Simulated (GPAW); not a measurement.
Runs of GPAW 26.7.0 on Os. It takes space group P6_3/mmc (No. 194, hexagonal). Conventional cell: a = 2.734 Å, b = 2.734 Å, c = 4.320 Å, α = 90.00°, β = 90.00°, γ = 120.00°. Around Os (site symmetry -6m2) lie 12 Os at 2.68 to 2.73 Å. 

```csv
task,level,potentials or basis,spin,cell,optimizer,fmax,max steps,band path,band points,gap on the mesh (eV),pressure (GPa),relaxed volume (Å³/atom)
relaxation of cell and atoms,TASK,"GPAW PAW data sets (gpaw-data 1.2.1), pw",off,relaxed,BFGS,0.05 eV/Å,60,-,-,none,0.1,13.95
relaxation of cell and atoms,SCAN+D4,"GPAW PAW data sets (gpaw-data 1.2.1), pw",off,relaxed,BFGS,0.05 eV/Å,100,-,-,none,0.3,(a)
band structure,RPBE,"the program's PAW data sets (release 1.2.1) made for this functional, pw","SOC, no magnetisation",as given,-,-,-,"GMKGALHA,LM,KH",80,-,10.8,-
band structure,LDA,"the program's PAW data sets (release 1.2.1) made for this functional, pw","SOC, no magnetisation",as given,-,-,-,"GMKGALHA,LM,KH",80,-,-13.2,-
relaxation of cell and atoms,BP86,"PAW data sets generated in the run's folder for this functional, pw",off,relaxed to -2 GPa,BFGS,0.01 eV/Å,100,-,-,none,-2.0,-
```

Alike in all rows: k mesh 8 × 8 × 5; cutoff (eV) 600; smearing fermi-dirac 0.05 eV.

Question: Estimate the missing entries.

Answer: (a) 13.39.

Caveats: the real-space grid changes only in steps as the cell moves (some runs); the PAW data sets were made with another functional, which shifts forces and pressure a little (some runs); spin-orbit coupling was added after a scalar SCF, so levels and gaps hold it while energy, forces, pressure and moments don't (some runs); this program's spin-orbit splittings come out too wide for heavy elements (some runs); pairwise dispersion overbinds metals, which lowers pressure and volume (some runs).

A k mesh can miss the band edges, and rows without SOC leave out spin-orbit coupling on Os.

A gap of «none» marks a metal or a gap under the smearing width.

Runs at the PBE level aren't shown here.

Wall times with 2 atoms in the input: LDA band structure, 40 s; RPBE band structure, 41 s; BP86 cell relaxation, 71 s; SCAN+D4 cell relaxation, 3 min; TASK cell relaxation, 3.5 min. They ran on one thread of Arm Neoverse V1. Each time covers all that its run computed. The hosts were shared with other jobs, which can slow a run.
